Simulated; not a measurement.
Runs of the program on MoS2. It takes space group R3m (No. 160, trigonal). The conventional cell has a = 3.160 Å, b = 3.160 Å, c = 18.450 Å, α = 90.00°, β = 90.00°, γ = 120.00°. Mo (site symmetry 3m) is surrounded by 6 S at 2.39 Å. Around S (site symmetry 3m) lie 3 Mo at 2.39 Å. S (site symmetry 3m) is surrounded by 3 Mo at 2.39 Å. Measurements of this composition are mostly on another form, of space group No. 194.

```csv
task,level,cutoff (eV),gap on the mesh (eV),pressure (GPa),V0 of scaled cells (Å³/atom),B0 (GPa),largest force (eV/Å)
band structure,PBEsol,246,0.91,0.4,-,-,0.26
equation of state,r2SCAN,-,-,-,18.20,150,-
equation of state,LDA,-,-,-,(b),163,-
band structure,PBE,246,0.96,5.4,-,-,0.52
band structure,r2SCAN,246,1.06,4.2,-,-,0.36
band structure,LDA,246,(a),-2.4,-,-,0.09
```

Alike in all rows: potentials or basis all-electron LAPW, scalar-relativistic; no spin polarisation; cell as given; k mesh 10 × 10 × 10; smearing fermi-dirac 0.05 eV; basis error allowed 0.002 eV/atom.

Question: Fill in the values left out.

Answer: (a) 0.88; (b) 17.46.

Caveats: the cell was scaled at fixed shape and fractional positions, which overstates the stiffness of a crystal with free parameters, most of all of layers and chains (some runs).

A k mesh can miss the band edges, and the runs leave out spin-orbit coupling on Mo.

Wall times with 3 atoms in the input: LDA band structure, 50 s; PBEsol band structure, 51 s; PBE band structure, 51 s; r2SCAN band structure, 55 s; LDA equation of state, 5.5 min; r2SCAN equation of state, 5.8 min. They ran on 2 threads of Arm Neoverse V1 or Arm Neoverse V2. The times give a sense of scale, and aren't a controlled comparison. The hosts were shared, and the program was a development build.
